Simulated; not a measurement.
Response of LiHPd to small distortions

```yaml
crystal:
  lattice:
    - [2.77947, 0.00000, 0.00000]
    - [0.00000, 2.77947, 0.00000]
    - [0.00000, 0.00000, 3.90432]
  atoms:
    - { symbol: Li, position: [0.50000, 0.50000, 0.50000] }
    - { symbol: H, position: [0.50000, 0.50000, 0.00000] }
    - { symbol: Pd, position: [0.00000, 0.00000, 0.00000] }
```

Atoms are numbered in the order listed.

The conventional cell has a = 2.779 Å, b = 2.779 Å, c = 3.904 Å, α = 90.00°, β = 90.00°, γ = 90.00°. Li (atom 1) is surrounded by 2 H at 1.95 Å. H (atom 2) is surrounded by 2 Li at 1.95 Å and 4 Pd at 1.97 Å. Pd (atom 3) is surrounded by 4 H at 1.97 Å.

The cell is the one relaxed in the Materials Project (mp-1018133), not relaxed further here; entries there can be hypothetical.

Spin polarisation is left out, and whether a magnetic state lies lower isn't shown here.

Level of theory: DFT, LDA, all-electron LAPW, scalar-relativistic.

The runs use a Γ-centred 15×15×11 k mesh, Fermi–Dirac smearing of 0.03 eV, basis error target 1 meV/atom, no spin polarisation.

The unchanged cell is at -5.14 GPa.

In a metal, stresses and small energies carry noise from the k mesh.

x, y and z are the Cartesian axes of the cell as listed; fractional coordinates follow a strain, and an engineering shear is twice the off-diagonal strain component.

Task: With this change (xy engineering shear strain of -1 %), what becomes of the energy and stress?

Result: Energy change under 1 meV/atom; stress change (xx, yy, zz, yz, xz, xy) 0.01, 0.01, 0.00, 0.00, 0.00, 0.25 GPa, compression positive.

Task: With this change (z strained by -2 % at fixed volume), what becomes of the energy and stress?

Result: Energy change +7 meV/atom; stress change (xx, yy, zz, yz, xz, xy) -2.40, -2.40, 1.21, 0.00, 0.00, 0.00 GPa, compression positive.

With atom 2 (H) moved by (0.0000, 0.0000, 0.0800) Å: energy change +4 meV/atom; stress change (xx, yy, zz, yz, xz, xy) -0.10, -0.10, 0.20, 0.00, 0.00, 0.00 GPa, compression positive; change of the force on H2 (0.000, 0.000, -0.290) eV/Å.

Task: What force constant does this one finite step give for H2 along its displacement (all its periodic images move with it)?

Result: k = −ΔF·u/|u|² = 3.62 eV/Å², so the force pulls the atom back.

Run times: 4 timed runs behind this (inputs of 3 atoms) needed 43 s to 3 min of wall time each, on one thread of Intel Xeon at 2.5 GHz (Skylake/Cascade Lake), where recorded. Launch command of the longest: `dft run input.yaml --threads 1 --pin off --max-ram 4096MiB --backend cpu --events-out ev --progress --plain --runs-dir out`. Some hosts were shared, and the program was a development build.
